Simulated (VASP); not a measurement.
# NbH2 (P1) in VASP: settings compared

Aim: see how the results for NbH2 move with the level of theory and the settings. Levels: LDA, PBE+D3(BJ). Tasks: relaxation of the atoms, electron localisation function.

Program: VASP 6.6.1. These are calculated values, not measurements. Logs are shortened: lines on timing, memory, paths and dates and some standing lists are left out, and cuts for length are marked.

### 1 The cell of the first run

The typed cell holds 6 atoms: a = 2.937 Å, b = 2.956 Å, c = 5.962 Å, α = 76.06°, β = 82.55°, γ = 68.44°.

### 2 Relaxation of the atoms, LDA (cell sheared at random, sigma 0.1, atoms nudged by 0.01 Å)

Input file INCAR:

```
SYSTEM = NbH2
  PREC = Accurate
  ENCUT = 520
  EDIFF = 1E-7
  ISMEAR = 0
  SIGMA = 0.05
  LREAL = .FALSE.
  LASPH = .TRUE.
  NELM = 100
  ALGO = Normal
  ISIF = 2
  LWAVE = .FALSE.
  LCHARG = .FALSE.
  IBRION = 2
  NSW = 60
  EDIFFG = -0.01
```

Input file KPOINTS:

```
regular mesh
0
G
  10 10 5
  0 0 0
```

Input file POSCAR:

```
NbH2
1.0
    0.0815333800     -2.2428105200     -1.8943829600
   -2.1642693900      0.1920337600     -2.0048833400
    2.5121178300      2.9221601200     -4.5496488900
Nb H
2 4
Direct
    0.4989175900      0.4978691900      0.4998407900
    0.9982614900      0.0032468900      0.0017729500
    0.1264755700      0.1235746400      0.6233254600
    0.6211776500      0.6303560900      0.1237007000
    0.3797437900      0.3762340700      0.8751521800
    0.8754239200      0.8687191200      0.3762079200
```

Potentials or basis: VASP PAW LDA potentials, release 64 (Nb_sv, H).

On the command line:

```sh
$ cat potpaw_LDA.64/Nb_sv/POTCAR potpaw_LDA.64/H/POTCAR > POTCAR
$ mpirun -np 1 vasp_std > vasp.out
```

OUTCAR:

```text
SYSTEM = NbH2
   PREC = Accurate
   ENCUT = 520
   EDIFF = 1E-7
   ISMEAR = 0
   LREAL = .FALSE.
   LASPH = .TRUE.
   NELM = 100
   ISIF = 2
   IBRION = 2
   NSW = 60
   EDIFFG = -0.01

 ion  position               nearest neighbor table
   1  0.499  0.498  0.500-   3 1.80   6 1.81   6 1.89   3 1.90
   2  0.998  0.003  0.002-   4 1.81   5 1.82   4 1.89   5 1.89
   3  0.126  0.124  0.623-   1 1.80   1 1.90
   4  0.621  0.630  0.124-   2 1.81   2 1.89
   5  0.380  0.376  0.875-   2 1.82   2 1.89
   6  0.875  0.869  0.376-   1 1.81   1 1.89

  LATTYP: Found a triclinic cell.
 ALAT       =     2.9564330137
 B/A-ratio  =     3.0029017376
 C/A-ratio  =     0.9934017948
 COS(alpha) =     0.0009947358
 COS(beta)  =     0.3674911628
 COS(gamma) =     0.7062142380

  Lattice vectors:

 A1 = (  -2.1642693900,   0.1920337600,  -2.0048833400)
 A2 = (  -1.8979543300,   5.5490381600,  -6.6650326100)
 A3 = (   0.0815333800,  -2.2428105200,  -1.8943829600)

Analysis of symmetry for initial positions (statically):
=====================================================================
 Subroutine PRICEL returns:
 Original cell was already a primitive cell.

 Routine SETGRP: Setting up the symmetry group for a
 triclinic supercell.

 Subroutine GETGRP returns: Found  1 space group operations
 (whereof  1 operations were pure point group operations)
 out of a pool of  2 trial point group operations.

The static configuration has the point symmetry C_1 .

Analysis of symmetry for dynamics (positions and initial velocities):
=====================================================================
 Subroutine PRICEL returns:
 Original cell was already a primitive cell.

 Routine SETGRP: Setting up the symmetry group for a
 triclinic supercell.

 Subroutine GETGRP returns: Found  1 space group operations
 (whereof  1 operations were pure point group operations)
 out of a pool of  2 trial point group operations.

The dynamic configuration has the point symmetry C_1 .

 Subroutine INISYM returns: Found  1 space group operations
 (whereof  1 operations are pure point group operations),
 and found     1 'primitive' translations

----------------------------------------------------------------------------------------

                                     Primitive cell

[... 114 lines left out ...]
   EFERMI_NEDOS =   21; number of points for ismear=-14 and -15
   IALGO  =     38    algorithm
   IMIX   =      4    mixing-type and parameters
     AMIX     =   0.40;   BMIX     =  1.00
     AMIX_MAG =   1.60;   BMIX_MAG =  1.00
  volume/ion in A,a.u.               =       7.78        52.50
  Fermi-wavevector in a.u.,A,eV,Ry     =   1.412759  2.669727 27.155698  1.995888
  Thomas-Fermi vector in A             =   2.534474
   LORBIT       =      0    0 simple, 1 ext, 2 COOP (PROOUT), +10 PAW based schemes
   GGA     = CA    functional components
   LHFCALC =     F    Hartree Fock is set to
   AEXX    =    0.0000 exact exchange contribution
   IVDW    =     0    specifies the selected vdW correction
   LEPSILON=     F    determine dielectric tensor
   LRPA    =     F    only Hartree local field effects (RPA)
 conjugate gradient relaxation of ions
 non-spin polarized calculation
 Gauss-broadening in eV      SIGMA  =   0.05
  energy-cutoff  :      520.00
  volume of cell :       46.68
 maximum number of plane-waves:      1274
 NGX is ok and might be reduce to    24
   NGX = 11   NGY = 11   NGZ = 23

--------------------------------------- Ionic step        1  -------------------------------------------

 number of electron      29.9999999 magnetization

 Free energy of the ion-electron system (eV)
  ---------------------------------------------------
  ext. energy  EPLUGINS =         0.00000000
  ---------------------------------------------------
  free energy    TOTEN  =       -37.50644756 eV

  energy without entropy =      -37.50320549  energy(sigma->0) =      -37.50482653

------------------------ aborting loop because EDIFF is reached ----------------------------------------

  FORCE on cell =-STRESS in cart. coord.  units (eV):
  Direction    XX          YY          ZZ          XY          YZ          ZX
  --------------------------------------------------------------------------------------
  -------------------------------------------------------------------------------------
  Total        0.9087772     -1.1210403      2.3651092      0.6820615      6.4728202      2.6295568
  in kB       31.1907881    -38.4760214     81.1745955     23.4095194    222.1582638     90.2508882
  external PRESSURE =      24.6297874 kB  Pullay stress =       0.0000000 kB
[... 101 lines left out ...]
  FREE ENERGIE OF THE ION-ELECTRON SYSTEM (eV)
  ---------------------------------------------------
  free  energy   TOTEN  =       -37.8604927639 eV

  energy  without entropy=      -37.8573061863  energy(sigma->0) =      -37.85889948

[... ionic steps 4 to 8 ...]

--------------------------------------- Ionic step        9  -------------------------------------------

 number of electron      29.9999999 magnetization

------------------------ aborting loop because EDIFF is reached ----------------------------------------
[... 75 lines left out ...]
--------------------------------------- Ionic step       11  -------------------------------------------

 number of electron      29.9999999 magnetization

 Free energy of the ion-electron system (eV)
  ---------------------------------------------------
  ext. energy  EPLUGINS =         0.00000000
  ---------------------------------------------------
  free energy    TOTEN  =       -37.88699961 eV

  energy without entropy =      -37.88389683  energy(sigma->0) =      -37.88544822

 E-fermi :  10.1198     XC(G=0): -12.3359

 val. band max:       10.1161387342   @ k =  -0.3000  -0.2000   0.4000
 cond. band min:      10.1225201771   @ k =   0.5000   0.1000   0.2000
 fundamental gap:      0.0063814428
 Fermi energy:        10.1197941117

 k-point     1 :       0.0000    0.0000    0.0000
  band No.  band energies     occupation
      1     -45.0960      2.00000
      2     -45.0455      2.00000
      3     -21.7297      2.00000
      4     -21.2096      2.00000
      5     -20.9789      2.00000
      6     -20.9354      2.00000
[... 505 lines left out ...]
      6     -21.2659      2.00000
[... 11 lines left out ...]
     18      12.0920      0.00000
     19      13.0008      0.00000

 [... further k-points ...]
[... 5 lines left out ...]
  --------------------------------------------------------------------------------------
  -------------------------------------------------------------------------------------
  Total       -0.5838482     -3.8762840      0.5167077     -0.6717152      3.2317429      1.1068325
  in kB      -20.0386676   -133.0406987     17.7342939    -23.0544135    110.9189471     37.9883839
  external PRESSURE =     -45.1150241 kB  Pullay stress =       0.0000000 kB
[... 21 lines left out ...]
  FREE ENERGIE OF THE ION-ELECTRON SYSTEM (eV)
  ---------------------------------------------------
  free  energy   TOTEN  =       -37.8869996123 eV

  energy  without entropy=      -37.8838968314  energy(sigma->0) =      -37.88544822

 reached required accuracy - stopping structural energy minimisation
```

OSZICAR:

```text
N       E                     dE             d eps       ncg     rms          rms(c)
DAV:   1     0.349074033358E+03    0.34907E+03   -0.16363E+04  9600   0.163E+03
DAV:   2    -0.156434802940E+02   -0.36472E+03   -0.35706E+03 12290   0.676E+02
DAV:   3    -0.393496620697E+02   -0.23706E+02   -0.23011E+02 18448   0.144E+02
[... 95 lines left out ...]
DAV:   1    -0.378869512911E+02    0.11237E-04   -0.79475E-03 11619   0.106E+00    0.145E-02
DAV:   2    -0.378869997286E+02   -0.48437E-04   -0.53325E-04 13447   0.252E-01    0.863E-03
DAV:   3    -0.378869999679E+02   -0.23934E-06   -0.15899E-05 15149   0.415E-02    0.581E-03
DAV:   4    -0.378869996130E+02    0.35493E-06   -0.20727E-06 16348   0.166E-02    0.184E-03
DAV:   5    -0.378869996123E+02    0.69076E-09   -0.36388E-07 10248   0.762E-03
  11 F= -.37887000E+02 E0= -.37885448E+02  d E =-.370846E-04
```

CONTCAR:

```text
NbH2
   1.00000000000000
     0.0815333800000000   -2.2428105199999999   -1.8943829599999999
    -2.1642693899999998    0.1920337600000000   -2.0048833400000001
     2.5121178300000002    2.9221601200000000   -4.5496488900000003
  Nb              H
     2     4
Direct
     0.5008959318480345    0.4979056318808806    0.4994463447503420
     0.9991004220530948    0.0021471276174792    0.0005522068860740
     0.1173055557356435    0.0828509955575963    0.6492823509031963
     0.6160099396815730    0.5860165772133081    0.1493429512238696
     0.3827363481325423    0.4171402808869281    0.8507201202414676
     0.8839518125491057    0.9139393868438150    0.3506560259950504

  0.00000000E+00  0.00000000E+00  0.00000000E+00
  0.00000000E+00  0.00000000E+00  0.00000000E+00
  0.00000000E+00  0.00000000E+00  0.00000000E+00
  0.00000000E+00  0.00000000E+00  0.00000000E+00
  0.00000000E+00  0.00000000E+00  0.00000000E+00
  0.00000000E+00  0.00000000E+00  0.00000000E+00
```

Wall time 19 min (1 thread of Intel Xeon Platinum 8375C at 2.90GHz (Ice Lake), shared host); peak memory 0.31 GiB.

Results:

```
Free energy                  : -37.8870 eV
Energy gained by relaxing    : 63.4 meV/atom
Ionic steps                  : 11
Pressure after relaxing      : -4.5 GPa
Largest force after relaxing : 0.008 eV/Å
Band gap on the k mesh       : none (metal or under the smearing width)
```

Forces on the atoms (eV/Å):
```
Nb  -0.002  0.003 -0.005
Nb   0.004 -0.003  0.006
H   -0.003  0.002  0.000
H    0.003 -0.001  0.005
H    0.003 -0.002  0.000
H   -0.004  0.001 -0.006
```

The path:
```csv
step,energy change (eV),largest force (eV/Å),pressure (GPa)
1,0.0000,1.1833,2.46
2,-0.2002,0.7521,-0.12
3,-0.3540,0.3204,-4.10
4,-0.3544,0.3154,-3.99
5,-0.3706,0.1862,-4.34
6,-0.3769,0.1228,-4.66
7,-0.3799,0.0481,-4.63
8,-0.3801,0.0356,-4.62
9,-0.3805,0.0150,-4.56
10,-0.3805,0.0120,-4.52
11,-0.3806,0.0076,-4.51
```

Final structure:
```xyz
6
Lattice="0.0815 -2.2428 -1.8944 -2.1643 0.1920 -2.0049 2.5121 2.9222 -4.5496" Properties=species:S:1:pos:R:3 pbc="T T T"
Nb    0.2179    0.4317   -4.2194
Nb    0.0782   -2.2388   -1.8995
H     1.4613    1.6501   -3.3423
H    -0.8429   -0.8327   -3.0213
H     1.2655    1.7076   -5.4318
H    -1.0250   -0.7824   -5.1022
```

### 3 Electron localisation function, PBE+D3(BJ)

Input file INCAR:

```
PREC = Accurate ; ENCUT = 520
EDIFF = 1E-6 ; ISMEAR = 0
SIGMA = 0.1 ; LREAL = F
LASPH = T ; NELM = 60
ALGO = Normal ; ISIF = 2
LWAVE = F ; LCHARG = T
GGA = PE ; IVDW = 12
LELF = T
```

Input file KPOINTS:

```
Automatic mesh
0
Gamma
  10 10 5
```

Input file POSCAR:

```
NbH2
1.0
    0.0854216705     -2.3497691515     -1.9847252369
   -2.2674824302      0.2011917642     -2.1004953306
    2.6319196068      3.0615166304     -4.7666196127
Nb H
2 4
Cartesian
    0.2292495086      0.4580969097     -4.4185371537
    0.0825771599     -2.3396028909     -1.9965458278
    1.3711429290      1.6359950690     -3.4817425727
   -1.0506890286     -0.9540898755     -3.1465611649
    1.4826643870      1.8626779063     -5.7154825361
   -0.9048761669     -0.7304981858     -5.3554564521
```

Potentials or basis: VASP PAW PBE potentials, release 64 (Nb_sv, H).

On the command line:

```sh
$ cat potpaw_PBE.64/Nb_sv/POTCAR potpaw_PBE.64/H/POTCAR > POTCAR
$ mpirun -np 1 vasp_std > vasp.out
```

Run time: 3.1 min. Hardware: 1 thread of Intel Xeon Platinum 8375C at 2.90GHz (Ice Lake), shared host; peak memory 0.35 GiB.

It converged, with:

```
Free energy                : -35.9438 eV
Pressure                   : -16.6 GPa
Largest force              : 0.692 eV/Å
Band gap on the k mesh     : none (metal or under the smearing width)
Dispersion energy per atom : -0.268 eV
```

Forces in eV/Å, atoms in the order of the input:
```
Nb   0.007 -0.054 -0.004
Nb  -0.028 -0.031 -0.041
H    0.546  0.324  0.212
H    0.569  0.260  0.155
H   -0.509 -0.198 -0.112
H   -0.586 -0.301 -0.211
```

Stress tensor (GPa, compression positive):
```
-16.30   2.39   4.69
  2.39 -22.48  12.06
  4.69  12.06 -10.97
```

Levels at points of the mesh, in eV from the Fermi level:
```tsv
k point	band 12	band 13	band 14	band 15	band 16	band 17	band 18	band 19
(0.00, 0.00, 0.00)	-2.21	-1.92	-1.71	-1.07	0.03	0.33	0.67	1.56
(0.50, 0.00, 0.00)	-5.33	-2.88	-2.85	0.86	0.88	1.48	1.49	2.18
(0.00, 0.50, 0.00)	-5.53	-2.64	-2.63	0.83	0.85	1.29	1.36	2.11
(0.50, 0.50, 0.00)	-4.01	-3.71	-1.75	-0.84	0.94	1.19	2.27	3.24
```

Caveat: pairwise dispersion overbinds metals, which lowers pressure and volume.
